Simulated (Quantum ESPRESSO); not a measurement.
# MgSe (F-43m) in Quantum ESPRESSO: a series of runs

Aim: see how the results for MgSe move with the level of theory and the settings. Levels: PBEsol, PBEsol+D3, PBEsol+D3(BJ). Tasks: relaxation of cell and atoms.

Everything below comes from runs of Quantum ESPRESSO 7.5. Logs are shortened: lines on timing, memory, paths and dates and some standing lists are left out, and cuts for length are marked.

### 1 The crystal as given

It takes space group F-43m (No. 216, cubic). The conventional cell has a = 5.938 Å, b = 5.938 Å, c = 5.938 Å, α = 90.00°, β = 90.00°, γ = 90.00°. Se (site symmetry -43m) has 4 Mg at 2.57 Å as nearest neighbours. Around Mg (site symmetry -43m) lie 4 Se at 2.57 Å.

The cell comes from a database or a generator and needn't be the stable form of this composition.

### 2 Relaxation of cell and atoms, PBEsol

The input, run.py:

```python
import numpy as np
from ase.calculators.espresso import Espresso, EspressoProfile
from ase.io import read

atoms = read('MgSe.cif')

input_data = {
    'control': {'calculation': 'scf', 'prefix': 'pwscf', 'outdir': './tmp', 'tprnfor': True, 'tstress': True, 'disk_io': 'low'},
    'system': {'ecutwfc': 86.0, 'nbnd': 20, 'input_dft': 'pbesol', 'occupations': 'smearing', 'smearing': 'fd', 'degauss': 0.00367493},
    'electrons': {'conv_thr': 4e-10, 'electron_maxstep': 120, 'mixing_beta': 0.5},
}
pseudopotentials = {'Se': 'Se.upf', 'Mg': 'Mg.upf'}
profile = EspressoProfile(command='mpirun -n 2 pw.x -nk 2', pseudo_dir='pseudo')
dft = Espresso(profile=profile, input_data=input_data, pseudopotentials=pseudopotentials, kpts=(8, 8, 8), koffset=(0, 0, 0))
atoms.calc = dft

from ase.optimize import FIRE
from ase.filters import FrechetCellFilter
done = FIRE(FrechetCellFilter(atoms), trajectory='opt.traj').run(fmax=0.02, steps=30)
print('converged', done)
print('cell (A)', np.round(atoms.cell.cellpar(), 5))
print(f'energy {atoms.get_potential_energy():.8f} eV')
print('forces (eV/A)')
print(np.round(atoms.get_forces(), 6))
print('stress (eV/A^3, Voigt)')
print(np.round(atoms.get_stress(), 8))
print(f'Fermi level {dft.get_fermi_level():.4f} eV')
```

The input, MgSe.cif:

```cif
data_MgSe
_cell_length_a 4.19869781
_cell_length_b 4.19869781
_cell_length_c 4.19869781
_cell_angle_alpha 60.00000000
_cell_angle_beta 60.00000000
_cell_angle_gamma 60.00000000
_space_group_name_H-M_alt 'P1'
_space_group_name_Hall 'P 1'
_space_group_IT_number 1
loop_
_space_group_symop_operation_xyz
'x,y,z'
loop_
_atom_site_label
_atom_site_type_symbol
_atom_site_symmetry_multiplicity
_atom_site_Wyckoff_symbol
_atom_site_fract_x
_atom_site_fract_y
_atom_site_fract_z
_atom_site_occupancy
Se1 Se 1 a 0.7500000000 0.7500000000 0.7500000000 1
Mg1 Mg 1 a 0.0000000000 0.0000000000 0.0000000000 1
```

Potentials or basis: PseudoDojo 0.4.1 SR PBE standard.

On the command line:

```
$ OMP_NUM_THREADS=1 python run.py
```

Output:

```text
Step          Energy          fmax
FIRE:    0    -4907.698286        0.006776
converged True
cell (A) [ 4.1987  4.1987  4.1987 60.     60.     60.    ]
energy -4907.69828599 eV
forces (eV/A)
[[ 0.e+00  0.e+00 -1.e-06]
 [ 0.e+00  0.e+00  1.e-06]]
stress (eV/A^3, Voigt)
[ 0.00025892  0.00025892  0.00025892 -0.          0.         -0.        ]
Fermi level 5.7530 eV
```

espresso.pwi:

```text
&CONTROL
   calculation      = 'scf'
   tstress          = .true.
   tprnfor          = .true.
   outdir           = './tmp'
   prefix           = 'pwscf'
   disk_io          = 'low'
   pseudo_dir       = 'pseudo'
/
&SYSTEM
   nbnd             = 20
   ecutwfc          = 86.0
   occupations      = 'smearing'
   degauss          = 0.00367493
   smearing         = 'fd'
   input_dft        = 'pbesol'
   ntyp             = 2
   nat              = 2
   ibrav            = 0
/
&ELECTRONS
   electron_maxstep = 120
   conv_thr         = 4e-10
   mixing_beta      = 0.5
/
&IONS
/
&CELL
/
&FCP
/
&RISM
/
ATOMIC_SPECIES
Se 78.971 Se.upf
Mg 24.305 Mg.upf

K_POINTS automatic
8 8 8  0 0 0

CELL_PARAMETERS angstrom
4.19869781000000 0.00000000000000 0.00000000000000
2.09934890500000 3.63617896627409 0.00000000000000
2.09934890500000 1.21205965542470 3.42822240621373

ATOMIC_POSITIONS angstrom
Se 6.2980467150 3.6361789663 2.5711668047  
Mg 0.0000000000 0.0000000000 0.0000000000
```

espresso.pwo:

```text
This program is part of the open-source Quantum ESPRESSO suite
     for quantum simulation of materials; please cite
         "P. Giannozzi et al., J. Phys.:Condens. Matter 21 395502 (2009);
         "P. Giannozzi et al., J. Phys.:Condens. Matter 29 465901 (2017);
         "P. Giannozzi et al., J. Chem. Phys. 152 154105 (2020);
     in publications or presentations arising from this work. More details at

Warning: card &CELL ignored
Warning: card &FCP ignored
Warning: card &RISM ignored

     IMPORTANT: XC functional enforced from input :
     Exchange-correlation= PBESOL
                           (   1   4  10   8   0   0   0)
     Any further DFT definition will be discarded
     Please, verify this is what you really want

     Message from routine setup:
[... 7 lines left out ...]
     --------------------
     sticks:   dense  smooth     PW     G-vecs:    dense   smooth      PW
     Sum        1495    1495    433                38157    38157    5961

     Using Slab Decomposition

     bravais-lattice index     =            0
     lattice parameter (alat)  =       7.9344  a.u.
     unit-cell volume          =     353.2039 (a.u.)^3
     number of atoms/cell      =            2
     number of atomic types    =            2
     number of electrons       =        26.00
     number of Kohn-Sham states=           20
     kinetic-energy cutoff     =      86.0000  Ry
     charge density cutoff     =     344.0000  Ry
     scf convergence threshold =      4.0E-10
     mixing beta               =       0.5000
     number of iterations used =            8  plain     mixing
     Exchange-correlation= PBESOL
                           (   1   4  10   8   0   0   0)

     celldm(1)=   7.934389  celldm(2)=   0.000000  celldm(3)=   0.000000
     celldm(4)=   0.000000  celldm(5)=   0.000000  celldm(6)=   0.000000

     crystal axes: (cart. coord. in units of alat)
               a(1) = (   1.000000   0.000000   0.000000 )
               a(2) = (   0.500000   0.866025   0.000000 )
               a(3) = (   0.500000   0.288675   0.816497 )

     reciprocal axes: (cart. coord. in units 2 pi/alat)
               b(1) = (  1.000000 -0.577350 -0.408248 )
               b(2) = (  0.000000  1.154701 -0.408248 )
               b(3) = (  0.000000  0.000000  1.224745 )

     PseudoPot. # 1 for Se read from file:
     Se.upf
     Pseudo is Norm-conserving + core correction, Zval = 16.0
     Generated using ONCVPSP code by D. R. Hamann
     Using radial grid of 1214 points,  6 beta functions with:
                l(1) =   0
                l(2) =   0
                l(3) =   1
                l(4) =   1
                l(5) =   2
                l(6) =   2

     PseudoPot. # 2 for Mg read from file:
     Mg.upf
     Pseudo is Norm-conserving, Zval = 10.0
     Generated using ONCVPSP code by D. R. Hamann
     Using radial grid of 1510 points,  4 beta functions with:
                l(1) =   0
                l(2) =   0
                l(3) =   1
                l(4) =   1

     atomic species   valence    mass     pseudopotential
     Se               16.00    78.97100     Se( 1.00)
     Mg               10.00    24.30500     Mg( 1.00)

      6 Sym. Ops. (no inversion) found

   Cartesian axes

     site n.     atom                  positions (alat units)
         1        Se     tau(   1) = (   1.5000000   0.8660254   0.6123724  )
         2        Mg     tau(   2) = (   0.0000000   0.0000000   0.0000000  )

     number of k points=    65  Fermi-Dirac smearing, width (Ry)=  0.0037
                       cart. coord. in units 2pi/alat
        k(    1) = (   0.0000000   0.0000000   0.0000000), wk =   0.0039062
        k(    2) = (   0.0000000   0.0000000   0.1530931), wk =   0.0078125
        k(    3) = (   0.0000000   0.0000000   0.3061862), wk =   0.0078125
        k(    4) = (   0.0000000   0.0000000   0.4592793), wk =   0.0078125
        k(    5) = (   0.0000000   0.0000000  -0.6123724), wk =   0.0039062
        k(    6) = (   0.0000000   0.1443376  -0.0510310), wk =   0.0234375
[... 57 lines left out ...]
        k(   64) = (   0.2500000  -0.5773503  -0.5613414), wk =   0.0468750
        k(   65) = (   0.2500000  -0.5773503  -0.4082483), wk =   0.0234375

     Dense  grid:    38157 G-vectors     FFT dimensions: (  48,  48,  48)

     Initial potential from superposition of free atoms

     starting charge      25.9991, renormalised to      26.0000
     Starting wfcs are   14 randomized atomic wfcs +    6 random wfcs

     Self-consistent Calculation

     iteration #  1     ecut=    86.00 Ry     beta= 0.50
     Davidson diagonalization with overlap
     ethr =  1.00E-02,  avg # of iterations =  6.4

     Threshold (ethr) on eigenvalues was too large:
     Diagonalizing with lowered threshold

     Davidson diagonalization with overlap
     ethr =  3.31E-04,  avg # of iterations =  2.1

     total energy              =    -360.69556859 Ry
     estimated scf accuracy    <       0.08615387 Ry

     iteration #  2     ecut=    86.00 Ry     beta= 0.50
     Davidson diagonalization with overlap
     ethr =  3.31E-04,  avg # of iterations =  2.2

     total energy              =    -360.70896422 Ry
     estimated scf accuracy    <       0.00443720 Ry

     iteration #  3     ecut=    86.00 Ry     beta= 0.50
     Davidson diagonalization with overlap
     ethr =  1.71E-05,  avg # of iterations =  5.4

     total energy              =    -360.70914806 Ry
     estimated scf accuracy    <       0.00088151 Ry

     iteration #  4     ecut=    86.00 Ry     beta= 0.50
     Davidson diagonalization with overlap
     ethr =  3.39E-06,  avg # of iterations =  2.5

     total energy              =    -360.70919646 Ry
     estimated scf accuracy    <       0.00002111 Ry

     iteration #  5     ecut=    86.00 Ry     beta= 0.50
     Davidson diagonalization with overlap
     ethr =  8.12E-08,  avg # of iterations =  2.3
[... 8 lines left out ...]
     total energy              =    -360.70920245 Ry
     estimated scf accuracy    <       0.00000005 Ry

     iteration #  7     ecut=    86.00 Ry     beta= 0.50
     Davidson diagonalization with overlap
     ethr =  1.73E-10,  avg # of iterations =  2.2

     total energy              =    -360.70920246 Ry
     estimated scf accuracy    <          4.6E-09 Ry

     iteration #  8     ecut=    86.00 Ry     beta= 0.50
     Davidson diagonalization with overlap
     ethr =  1.79E-11,  avg # of iterations =  2.0

     total energy              =    -360.70920246 Ry
     estimated scf accuracy    <          6.5E-10 Ry

     iteration #  9     ecut=    86.00 Ry     beta= 0.50
     Davidson diagonalization with overlap
     ethr =  2.52E-12,  avg # of iterations =  2.0

     End of self-consistent calculation

          k = 0.0000 0.0000 0.0000 (  4693 PWs)   bands (ev):

   -69.8040 -41.0498 -41.0498 -41.0498 -41.0436 -41.0436 -36.4954 -36.4954
   -36.4954  -7.3140   4.3435   4.3435   4.3435   6.8589  11.4460  11.4460
    11.4460  14.6746  14.6746  15.9312

          k = 0.0000 0.0000 0.1531 (  4771 PWs)   bands (ev):

   -69.8040 -41.0497 -41.0497 -41.0497 -41.0436 -41.0436 -36.4957 -36.4955
   -36.4955  -7.2400   3.5495   4.2826   4.2826   7.6168  11.2673  11.6218
    11.6218  14.1001  14.1001  15.9088

          k = 0.0000 0.0000 0.3062 (  4768 PWs)   bands (ev):

   -69.8040 -41.0497 -41.0497 -41.0496 -41.0436 -41.0436 -36.4964 -36.4956
   -36.4956  -7.0500   2.3352   4.1465   4.1465   8.4323  11.4488  11.6997
    11.6997  14.0730  14.0730  15.0984

          k = 0.0000 0.0000 0.4593 (  4744 PWs)   bands (ev):

   -69.8039 -41.0496 -41.0496 -41.0494 -41.0436 -41.0436 -36.4970 -36.4957
   -36.4957  -6.8408   1.4278   4.0230   4.0230   8.5397  11.3973  11.3973
    12.1499  15.1239  15.3325  15.3325

          k = 0.0000 0.0000-0.6124 (  4766 PWs)   bands (ev):

   -69.8039 -41.0496 -41.0496 -41.0494 -41.0436 -41.0436 -36.4973 -36.4958
   -36.4958  -6.7473   1.0919   3.9750   3.9750   8.4961  11.2427  11.2427
    12.3788  15.8129  17.2137  17.2137
[... 339 lines left out ...]
   -69.8039 -41.0496 -41.0495 -41.0494 -41.0436 -41.0436 -36.4971 -36.4962
   -36.4959  -6.6547   1.4259   2.9335   3.6288   9.7075  10.0848  12.4036
    12.6341  14.5863  16.2095  17.7779

          k = 0.2500-0.5774 0.5103 (  4752 PWs)   bands (ev):

   -69.8039 -41.0496 -41.0495 -41.0494 -41.0437 -41.0436 -36.4970 -36.4964
   -36.4960  -6.6159   1.7451   2.4264   3.4457   9.5511  10.8002  11.7902
    13.1169  14.5991  15.4113  19.2745

          k = 0.2500-0.5774-0.5613 (  4756 PWs)   bands (ev):

   -69.8039 -41.0495 -41.0495 -41.0494 -41.0437 -41.0436 -36.4971 -36.4964
   -36.4961  -6.5869   1.6856   2.5370   3.2569   9.0805  10.8180  11.9745
    13.3777  14.8044  16.6233  18.1219

          k = 0.2500-0.5774-0.4082 (  4766 PWs)   bands (ev):

   -69.8039 -41.0495 -41.0495 -41.0494 -41.0437 -41.0436 -36.4971 -36.4964
   -36.4961  -6.5746   1.6797   2.3773   3.4535   8.5460  10.6782  13.3757
    13.7598  13.9891  15.7328  19.3376

     the Fermi energy is     5.7530 ev

!    total energy              =    -360.70920246 Ry
     estimated scf accuracy    <          3.3E-12 Ry
     smearing contrib. (-TS)   =      -0.00000000 Ry
     internal energy E=F+TS    =    -360.70920246 Ry

     The total energy is F=E-TS. E is the sum of the following terms:
     one-electron contribution =    -255.64349488 Ry
     hartree contribution      =     126.83957841 Ry
     xc contribution           =     -63.57413906 Ry
     ewald contribution        =    -168.33114692 Ry

     convergence has been achieved in   9 iterations

     Forces acting on atoms (cartesian axes, Ry/au):

     atom    1 type  1   force =     0.00000000    0.00000000   -0.00000005
     atom    2 type  2   force =     0.00000000    0.00000000    0.00000005

     Total force =     0.000000     Total SCF correction =     0.000000
     SCF correction compared to forces is large: reduce conv_thr to get better values

     Computing stress (Cartesian axis) and pressure

          total   stress  (Ry/bohr**3)                   (kbar)     P=       -0.41
  -0.00000282   0.00000000  -0.00000000           -0.41        0.00       -0.00
   0.00000000  -0.00000282   0.00000000            0.00       -0.41        0.00
   0.00000000   0.00000000  -0.00000282            0.00        0.00       -0.41

=------------------------------------------------------------------------------=
   JOB DONE.
=------------------------------------------------------------------------------=
```

Run time: 88 s. Hardware: 2 MPI ranks of AMD EPYC (Zen 3), shared host; peak memory 0.26 GiB.

Results:

| Item | Value |
| --- | --- |
| Free energy | -4907.6987 eV |
| Pressure after relaxing | 0.0 GPa |
| Band gap on the k mesh | 2.52 eV, direct |

Final structure:
```
Se Mg
1.0
     4.19870    0.00000    0.00000
     2.09935    3.63618    0.00000
     2.09935    1.21206    3.42822
Se Mg
1 1
Direct
  0.75000 0.75000 0.75000
  0.00000 0.00000 0.00000
```

Caveat: the potentials were made for another functional, which shifts forces and pressure; the relaxation stopped at its first step, so nothing moved.

### 3 Relaxation of cell and atoms, PBEsol+D3

Changes to run.py since step 2:

```diff
@@ -8,3 +8,3 @@
     'control': {'calculation': 'scf', 'prefix': 'pwscf', 'outdir': './tmp', 'tprnfor': True, 'tstress': True, 'disk_io': 'low'},
-    'system': {'ecutwfc': 86.0, 'nbnd': 20, 'input_dft': 'pbesol', 'occupations': 'smearing', 'smearing': 'fd', 'degauss': 0.00367493},
+    'system': {'ecutwfc': 86.0, 'nbnd': 20, 'input_dft': 'pbesol', 'occupations': 'smearing', 'smearing': 'fd', 'degauss': 0.00367493, 'vdw_corr': 'grimme-d3', 'dftd3_version': 3},
     'electrons': {'conv_thr': 4e-10, 'electron_maxstep': 120, 'mixing_beta': 0.5},
@@ -16,5 +16,5 @@
 
-from ase.optimize import FIRE
+from ase.optimize import BFGS
 from ase.filters import FrechetCellFilter
-done = FIRE(FrechetCellFilter(atoms), trajectory='opt.traj').run(fmax=0.02, steps=30)
+done = BFGS(FrechetCellFilter(atoms), trajectory='opt.traj').run(fmax=0.02, steps=30)
 print('converged', done)
```

MgSe.cif is that of step 2.

Potentials or basis: PseudoDojo 0.4.1 SR PBE standard.

On the command line:

```
$ OMP_NUM_THREADS=1 python run.py
```

It took 4.9 min on 2 MPI ranks of AMD EPYC (Zen 3), shared host; peak memory 0.28 GiB.

It converged, with:

* Free energy: -4908.0425 eV
* Relaxed volume: 25.44 Å³/atom
* Relaxed cell: a = 4.159 Å, b = 4.159 Å, c = 4.159 Å, α = 60.00°, β = 60.00°, γ = 60.00°
* Space group after relaxing (to 0.05 Å): F-43m (No. 216)
* Energy gained by relaxing: 3.0 meV/atom
* Ionic steps: 3
* Pressure after relaxing: 0.0 GPa
* Band gap on the k mesh: 2.64 eV, direct

Step by step:
```
step  energy change (eV)  largest force (eV/Å)  pressure (GPa)  volume (Å³)
   1              0.0000                0.0000           -1.34        52.34
   2             -0.0019                0.0000           -1.12        52.09
   3             -0.0059                0.0000            0.04        50.89
```

Final structure:
```cif
data_structure
_symmetry_space_group_name_H-M 'P 1'
_symmetry_Int_Tables_number 1
_cell_length_a 4.1595
_cell_length_b 4.1595
_cell_length_c 4.1595
_cell_angle_alpha 60.000
_cell_angle_beta 60.000
_cell_angle_gamma 60.000
_cell_volume 50.89
loop_
_atom_site_label
_atom_site_type_symbol
_atom_site_fract_x
_atom_site_fract_y
_atom_site_fract_z
_atom_site_occupancy
Se1 Se 0.75000 0.75000 0.75000 1
Mg1 Mg 0.00000 0.00000 0.00000 1
```

Levels at points of the mesh, in eV from the valence-band top:
```
             k point  band 9  band 10  band 11  band 12  band 13  band 14  band 15  band 16  band 17  band 18
  (0.00, 0.00, 0.00)  -40.77   -11.75     0.00     0.00     0.00     2.64     7.17     7.17     7.17    10.40
 (0.00, 0.00, -0.50)  -40.77   -11.14    -3.35    -0.38    -0.38     4.24     6.94     6.94     8.14    11.67
 (0.00, -0.50, 0.00)  -40.77   -11.14    -3.35    -0.38    -0.38     4.24     6.94     6.94     8.14    11.67
(0.00, -0.50, -0.50)  -40.77   -10.95    -3.06    -1.16    -1.16     3.28     4.88    10.88    11.43    11.43
```

Caveat: the potentials were made for another functional, which shifts forces and pressure.

(Continued in part 2 of 2.)
